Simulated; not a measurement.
CdO: from pressures at one cell to lattice constants

```cif
data_structure
_symmetry_space_group_name_H-M 'Fm-3m'
_symmetry_Int_Tables_number 225
_cell_length_a 4.6963
_cell_length_b 4.6963
_cell_length_c 4.6963
_cell_angle_alpha 90.000
_cell_angle_beta 90.000
_cell_angle_gamma 90.000
_cell_volume 103.58
loop_
_atom_site_label
_atom_site_type_symbol
_atom_site_symmetry_multiplicity
_atom_site_Wyckoff_symbol
_atom_site_fract_x
_atom_site_fract_y
_atom_site_fract_z
_atom_site_occupancy
Cd1 Cd 4 a 0.00000 0.00000 0.00000 1
O1 O 4 b 0.50000 0.00000 0.00000 1
```

The runs use the primitive cell with vectors (0.000, 2.348, 2.348), (2.348, 0.000, 2.348), (2.348, 2.348, 0.000) Å, to which the k mesh refers.

The geometry is COD entry 9006671, unchecked; take it as a test cell.

All-electron LAPW, scalar-relativistic.

Numerical set-up: a Γ-centred 11×11×11 k mesh, Fermi–Dirac smearing of 0.02 eV, basis error target 0.5 meV/atom, no spin polarisation.

With PBE, a Birch–Murnaghan fit over five volumes gives V0 = 13.55 Å³/atom, B0 = 126.0 GPa and B0′ = 4.77. At the listed cell (12.95 Å³/atom) the functionals give these pressures:

```
functional  P (GPa)
       PBE     6.34
       LDA    -5.86
    PBEsol    -0.54
    r²SCAN     0.85
```

Problem. Taking the stiffness at this cell, B = B0 + B0′P = 156.3 GPa, to hold for all functionals, estimate each one's zero-pressure volume for this shape.

Solution. Murnaghan's form from the cell, V0 = V (1 − B0′P/B)^(−1/B0′), gives LDA 12.51, PBEsol 12.90, r²SCAN 13.02 Å³/atom, against 13.55 for PBE; in length, LDA -2.6 %, PBEsol -1.6 %, r²SCAN -1.3 % from PBE. Each functional's own stiffness differs, by 20 to 30 % at times, and the shifts of volume are uncertain by as much.

Problem. A second LDA run at V/V(cell) = 1.04 gives -10.62 GPa. Use both LDA points to improve its estimate.

Solution. The mean modulus over that step is −ΔP/Δln V = 121 GPa. A Murnaghan curve with the same B0′ through both points has B0 = 161 GPa and V0 = 12.44 Å³/atom, which replaces the first estimate of 12.51.

Problem. A second PBEsol run at V/V(cell) = 0.96 gives 5.89 GPa. Use both PBEsol points to improve its estimate.

Solution. The mean modulus over that step is −ΔP/Δln V = 157 GPa. A Murnaghan curve with the same B0′ through both points has B0 = 145 GPa and V0 = 12.90 Å³/atom, which confirms the first estimate of 12.90.

Run times: 10 timed runs behind this (inputs of 2 atoms) took 8.2 to 21 s of wall time each (median 10 s), on one thread of AMD EPYC 7R43 (Zen 3), where recorded. Some hosts were shared with other jobs. The program was a development build.
